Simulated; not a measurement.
LaRhO3: field gradients against cell size

Reference cell: a Materials Project structure (computed, not necessarily an observed phase), ions relaxed with PBE at fixed cell.

Space group Pnma (No. 62); a = 5.7616, b = 7.9019, c = 5.5048 Å.

```csv
site,Wyckoff,site symmetry,x,y,z
La,4c,.m.,0.5666,0.7500,0.4822
Rh,4b,-1,0.0000,0.5000,0.5000
O9,8d,1,0.1983,0.4491,0.8081
O17,4c,.m.,0.0244,0.2500,0.3990
```

One atom of each set is listed.

Level of theory: DFT, PBE, plane waves and PAW, scalar-relativistic, 420 eV cutoff, Γ-centred 4×3×4 k-points, Fermi–Dirac smearing 0.02 eV.

The cell is scaled uniformly, and the ions keep their fractional positions.

(1) How do the gradients (10²¹ V/m²) respond?

Without spin–orbit coupling (the program notes it for La and Rh) the gradients can shift by some per cent, and by up to a factor of two, as the program warns. With these PAW files V_zz is typically within 2 to 3 % of all-electron values, but misses above 10 % occur on Rh.

Results:

(1) 

```csv
V/V₀,La V_zz (η),Rh V_zz (η),O9 V_zz (η),O17 V_zz (η)
0.96,-10.26 (0.33),-2.28 (0.51),11.39 (0.29),11.21 (0.45)
0.99,-9.84 (0.32),-2.32 (0.47),11.42 (0.30),11.26 (0.46)
1.00,-9.71 (0.31),-2.34 (0.46),11.43 (0.30),11.27 (0.46)
1.02,-9.45 (0.30),-2.37 (0.44),11.44 (0.31),11.30 (0.46)
```

Logarithmic slopes d ln|V_zz|/d ln V over the series: La -1.4, Rh 0.7, O9 0.1, O17 0.1. Point charges on a uniformly scaled lattice would give −1; charge that moves in the bonds makes the difference.

Time and hardware: 4 timed runs behind this (inputs of 20 atoms) needed 34 to 73 s of wall time each, on one thread of Intel Xeon Platinum 8488C (Sapphire Rapids). Launch command: `dft run input.yaml --threads 1 --pin off --max-ram 3072MiB --backend cpu --events-out ev --progress --plain --runs-dir out`. The hosts were shared, and the program was a development build.
